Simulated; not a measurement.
# Does ZnCdSe2 in R3m form from CdSe and ZnSe?

Plane-wave DFT with scalar-relativistic PAW potentials, cutoff 420 eV, Γ-centred meshes chosen by cell and gap, Gaussian smearing with energies taken to zero width. Every cell was relaxed (cell and atoms) in a run of its own, within the symmetry of its start. Functional: PBE.

The ternary relaxed to R3m, 4 atoms in the computed cell, a = 4.209 Å, c = 20.778 Å; sites (symmetry × multiplicity) Zn 3m × 3, Cd 3m × 3, Se 3m × 3 + 3m × 3.

Total energies hold large constants for each element; a whole number of eV per atom of each element is taken off below, which cancels in a balanced reaction.

| compound | lowest structure computed | structures tried | V (Å³/atom) | gap on mesh (eV) | E (eV per formula unit, common shift removed) |
| --- | --- | --- | --- | --- | --- |
| ZnCdSe2 | R3m | 4 | 26.57 | 0.61 | -3.2307 |
| CdSe | F-43m | 5 | 29.75 | 0.49 | -1.7968 |
| ZnSe | F-43m | 2 | 23.54 | 1.15 | -1.5364 |

Problem. Balance the reaction and work out its energy at 0 K.

Solution. The balance is CdSe + ZnSe → ZnCdSe2. ΔE = 0.102 eV per formula unit, 26 meV/atom, and the volume changes by -0.3 %. This form of the ternary lies above these binaries, so at 0 K it is at best metastable, by at least this much: a few tens of meV per atom are within reach of entropy at synthesis temperatures (k_BT is 86 meV at 1000 K), though mixing entropy favours a disordered solid solution, not this ordered cell. Against the elements it is bound by 0.65 eV/atom, 25 times the size of this reaction energy: the binaries together are bound more strongly still, and stability is decided by the small difference. A lower form of a binary that wasn't tried would raise the value, and a lower form of the ternary would lower it. This functional puts CdSe lowest in F-43m, which isn't its usual phase at room temperature.

Timing: 5 of the runs behind this (inputs of 2 to 3 atoms) needed 9.8 to 14 s of wall time each (median 11 s), on 1 to 4 threads of AMD EPYC (Zen 3) or Arm Neoverse V1 (where recorded). Launch command of the longest: `dft run input.yaml --threads 2 --pin off --max-ram 5120MiB --backend cpu --events-out ev --progress --plain --runs-dir out`. Some hosts were shared, so the times are rough. The program was a development build.
